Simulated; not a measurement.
# Debugging a calculation of ZrS

Intended: ZrS, PBEsol, plane waves and PAW. The input:

```yaml
crystal:
  lattice:
    - [0.0, 2.625, 2.625]
    - [2.625, 0.0, 2.625]
    - [2.625, 2.625, 0.0]
  atoms:
    - { symbol: Zr, position: [0.0823735268, -0.0426740582, -0.0669255726] }
    - { symbol: S, position: [0.4890171572, 0.5058265442, 0.483352108] }
basis:
  ecutwfc: 420
kpoints:
  mp_grid: { grid: [6, 6, 6] }
hamiltonian:
  xc: pbesol
scf:
  occupations: { method: gaussian, width: 0.1 }
output:
  forces: true
  stress: true
  eigenvalues: true
relax:
  adjacent_minimum: "off"
  f_tol: 0.005
  max_steps: 1
  cell: { stress_tol: 0.05 }
```

Command:

```bash
dft run input.yaml --threads 1 --pin off --max-ram 2560MiB --backend cpu --events-out ev --progress --plain --runs-dir out
```

From the log (HF is the Harris–Foulkes energy, dr2 the density residual in eV):

```text
Bands: 13, of which v1, the nominal top of the filled ones, is band 9 counted from 1 (8 counted from 0)
Symmetry: 1 space group operations
Space group: P1 (ITA 1), of the structure as read, at distance tolerance 3.3e-5 Å
k-points: 112 of 216 (time reversal used)
PAW frozen core: Zr, regenerated for the run's functional, and the local potential with it (the file was generated under x = pbe(κ = 0.804, μ = 0.2195), c = pbe(β = 0.0667))
PAW frozen core: S, regenerated for the run's functional, and the local potential with it (the file was generated under x = pbe(κ = 0.804, μ = 0.2195), c = pbe(β = 0.0667))
Initial density: superposition of atomic densities, corrected by the library's trained network
SCF iter   1: HF=-5016.310323 eV  Δρ=4.25e-3  dr2=6.73e-3
SCF iter   2: HF=-5016.306008 eV  Δρ=1.57e-3  dr2=5.47e-4
SCF iter   3: HF=-5016.306095 eV  Δρ=6.29e-4  dr2=1.14e-4
SCF iter   4: HF=-5016.306098 eV  Δρ=2.40e-4  dr2=8.44e-6
   ...
SCF iter   7: HF=-5016.306097 eV  Δρ=2.23e-6  dr2=1.74e-9
SCF iter   8: HF=-5016.306097 eV  Δρ=6.08e-7  dr2=1.22e-10
SCF iter   9: F=-5016.306097 eV  HF=-5016.306097 eV  Δρ=9.82e-8  dr2=2.30e-12
SCF 1 converged in 9 iterations: F = -5016.306097 eV  dr2 = 2.30e-12
relax step   1: F+E_penalty+E_count = -5016.30609728 eV  Δ(F+E_penalty+E_count) = +0.000e0 eV  max|allowed force component| = 1.686e0 eV/Å  Δτ_max = 0.0000 Å  P = -0.816 GPa  Ω = 36.176 Å³  (9 SCF iters, accepted)
Step failed. What follows is not a result of the run: it is the report of the last solve that finished, which converged after 9 SCF iterations.
Free energy (F): -5016.306097 eV
E sigma→0 (E₀):  -5016.303442 eV
Entropy (-TS):   -0.005311 eV (-2.656 meV/atom)
Fermi energy:    14.349867 eV
--- Forces (eV/Å), atoms counted from 1 ---
  atom   1  Zr     1.68588392    -0.62226437    -0.64385965
  atom   2  S     -1.68588415     0.62226393     0.64385922
--- Stress (GPa, compression-positive) ---
        6.684969       1.274268       1.340839
        1.274268      -4.668737      -0.238602
        1.340839      -0.238602      -4.465662
  P = ⅓ Tr σ = -0.8165 GPa (-8.165 kbar)
```

**Question.** Name the fault and the cure.

**Answer.** The fault is a relaxation cut at too few steps. Forces or stress still stood over their tolerances at the last step allowed. The cure is more steps.

The change to the input:

```diff
 relax:
-  max_steps: 1
+  max_steps: 100
```

With the mended input the run converges and gives a pressure of 0.00 GPa, no gap.

The mended run took 48 s on 1 thread of Arm Neoverse V1, with other jobs on the host, peak memory 0.37 GiB.